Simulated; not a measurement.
Input and command of a calculation (plane waves; scalar-relativistic PAW potentials unless the input names others):

```yaml
crystal:
  lattice:
    - [4.0539001174, 0.0, 0.0]
    - [0.0, 3.9728221151, 0.0]
    - [0.0, 0.0, 4.0918867214]
  atoms:
    - { symbol: Sr, position: [0.0, 0.0, 0.0] }
    - { symbol: Nb, position: [0.5, 0.5, 0.5] }
    - { symbol: "N", position: [0.5, 0.5, 0.0] }
    - { symbol: O, position: [0.5, 0.0, 0.5] }
    - { symbol: O, position: [0.0, 0.5, 0.5] }
basis:
  ecutwfc: 420
kpoints:
  mp_grid: { grid: [12, 12, 12] }
hamiltonian:
  xc: pbe
  dispersion: d3bjatm
scf:
  occupations: { method: gaussian, width: 0.15 }
output:
  forces: true
  eigenvalues: true
  stress: true
```

```bash
dft run input.yaml --threads 1 --pin off --max-ram 2560MiB --backend cpu --events-out ev --progress --plain --runs-dir out
```

Abridged log:
```
Basis set: ecut = 420 eV, 1317 PW (Γ), exchange–correlation on 60×54×60 points (8 copies of the dense FFT grid, shifted against one another)
Bands: 25, of which v1, the nominal top of the filled ones, is band 20 counted from 1 (19 counted from 0)
Symmetry: 8 space group operations
k-points: 343 of 1728
SCF iter   1: F=—  HF=-9622.695298 eV  |F-HF|=—  |Δ(HF+E_count)|=         —  Δρ=6.36e-3  dr2=3.66e-2  ethr=1.77e-3  ⟨swp⟩=7.0  Hψ=45473  notcnv=0
SCF iter   2: F=—  HF=-9622.691797 eV  |F-HF|=—  |Δ(HF+E_count)|=   3.50e-3  Δρ=3.04e-3  dr2=1.04e-2  ethr=9.14e-5  ⟨swp⟩=1.3  Hψ=11531  notcnv=0  defer=5
SCF iter   3: F=—  HF=-9622.689775 eV  |F-HF|=—  |Δ(HF+E_count)|=   2.02e-3  Δρ=7.35e-4  dr2=5.33e-4  ethr=2.59e-5  ⟨swp⟩=2.1  Hψ=10512  notcnv=0  defer=5
SCF iter   4: F=—  HF=-9622.689637 eV  |F-HF|=—  |Δ(HF+E_count)|=   1.38e-4  Δρ=2.32e-4  dr2=8.89e-5  ethr=1.33e-6  ⟨swp⟩=2.6  Hψ=13331  notcnv=0  defer=5
SCF iter   5: F=—  HF=-9622.690000 eV  |F-HF|=—  |Δ(HF+E_count)|=   3.63e-4  Δρ=9.53e-5  dr2=1.27e-5  ethr=2.22e-7  ⟨swp⟩=2.5  Hψ=13157  notcnv=0  defer=5
SCF iter   6: F=—  HF=-9622.689997 eV  |F-HF|=—  |Δ(HF+E_count)|=   2.67e-6  Δρ=2.76e-5  dr2=6.61e-7  ethr=3.17e-8  ⟨swp⟩=2.0  Hψ=12177  notcnv=0  defer=5
SCF iter   7: F=-9622.689997 eV  HF=-9622.689997 eV  |F-HF|=1.17e-8  |Δ(HF+E_count)|=   8.73e-8  Δρ=7.52e-6  dr2=5.08e-8  ethr=2.50e-10  ⟨swp⟩=9.3  Hψ=43205  notcnv=0
SCF 1 converged in 7 iterations: F = -9622.689997 eV  dr2 = 5.08e-8
SCF converged after 7 iterations
Free energy (F): -9622.689997 eV
Harris-Foulkes:  -9622.689997 eV  (|F-HF|=1.17e-8)
Internal energy: -9622.688769 eV  (E = F + TS)
E sigma→0 (E₀):  -9622.689383 eV
Entropy (-TS):   -0.001229 eV (-0.246 meV/atom)
Fermi energy:    11.735734 eV
  E_disp       = -1.263083  (pairwise vdW)
--- Forces (eV/Å), atoms counted from 1 ---
  atom   1  Sr     0.00000000     0.00000000     0.00000000
  atom   2  Nb     0.00000000     0.00000000     0.00000000
  atom   3  N      0.00000000     0.00000000     0.00000000
  atom   4  O      0.00000000     0.00000000     0.00000000
  atom   5  O      0.00000000     0.00000000     0.00000000
--- Stress (GPa, compression-positive) ---
       -1.006416       0.000000       0.000000
        0.000000       4.979633       0.000000
        0.000000       0.000000      -0.973262
  P = ⅓ Tr σ = 1.0000 GPa (10.000 kbar)
```

Apart from outputs and empty bands, the input differs from a reference run on usual settings in hamiltonian.dispersion: not typed → "d3bjatm". The reference, at the same geometry (not necessarily relaxed), gave pressure 3.88 GPa, largest force 0.000 eV/Å, no gap on the mesh. This run converged in 7 SCF iterations (reference: 7) with an energy at zero smearing 253 meV/atom below the reference's (the Hamiltonian itself differs), pressure 1.00 GPa, largest force 0.000 eV/Å, no gap on the mesh.

The run took 33 s on 1 thread of Arm Neoverse V1 (shared host), peak memory 0.64 GiB.